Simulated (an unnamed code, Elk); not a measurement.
ZnNi by two all-electron programs

```xyz
2
Lattice="2.8891 0.0000 0.0000 0.0000 2.8891 0.0000 0.0000 0.0000 2.8891" Properties=species:S:1:pos:R:3 pbc="T T T"
Zn    1.4446    1.4446    1.4446
Ni    0.0000    0.0000    0.0000
```

Atoms are numbered in the order listed.

The cell is the one relaxed in the Materials Project (mp-1486), not relaxed further here; entries there can be hypothetical.

Spin polarisation is left out, and whether a magnetic state lies lower isn't shown here.

Levels of theory: DFT, PBE, all-electron LAPW, scalar-relativistic (unnamed code); DFT, PBE, all-electron APW+lo, Dirac cores, scalar-relativistic bands (Elk 11.2.3 with local patches).

For LAPW: a Γ-centred 13×13×13 k mesh, Fermi–Dirac smearing of 0.08 eV, basis error target 1 meV/atom, no spin polarisation. Elk uses a Γ-centred 11×11×11 k mesh, Fermi–Dirac smearing of 0.0272 eV, R·Kmax = 8 on the mean sphere radius, lmax = 10.

Levels are in eV from the Fermi level of each run, named by the unnamed code's filling and matched by band index.

Q: Give the gap or its absence and band levels at some symmetry points as each program finds them.

A: Gap: none: bands cross the Fermi level, a metal.
| quantity | unnamed code | Elk | difference |
| --- | --- | --- | --- |
| third level below zero at Γ (0.000, 0.000, 0.000) | -0.907 | -0.891 | +0.016 |
| lowest empty level at Γ (0.000, 0.000, 0.000) | 7.169 | 7.205 | +0.036 |
| third level below zero at R (0.500, 0.500, 0.500) | -3.190 | -3.175 | +0.015 |
| highest filled level at R (0.500, 0.500, 0.500) | -0.567 | -0.552 | +0.015 |
| lowest empty level at R (0.500, 0.500, 0.500) | 4.715 | 4.747 | +0.032 |
| third empty level at R (0.500, 0.500, 0.500) | 5.345 | 5.355 | +0.010 |
| third level below zero at X (0.000, 0.500, 0.000) | -1.678 | -1.661 | +0.017 |
| highest filled level at X (0.000, 0.500, 0.000) | -0.135 | -0.123 | +0.012 |

Q: How closely do the listed levels (all under 8 eV) agree, and where least?

A: On average within 19 meV; the largest difference is 36 meV, for the lowest empty level at Γ (0.000, 0.000, 0.000). Mesh, smearing or basis can differ between the runs, so the differences give a measure of numerical error and don't rank the programs.

Wall time of the runs with 2 atoms in the input: unnamed code, 21 s on one thread of AMD EPYC 7R43 (Zen 3). The unnamed code was a development build.
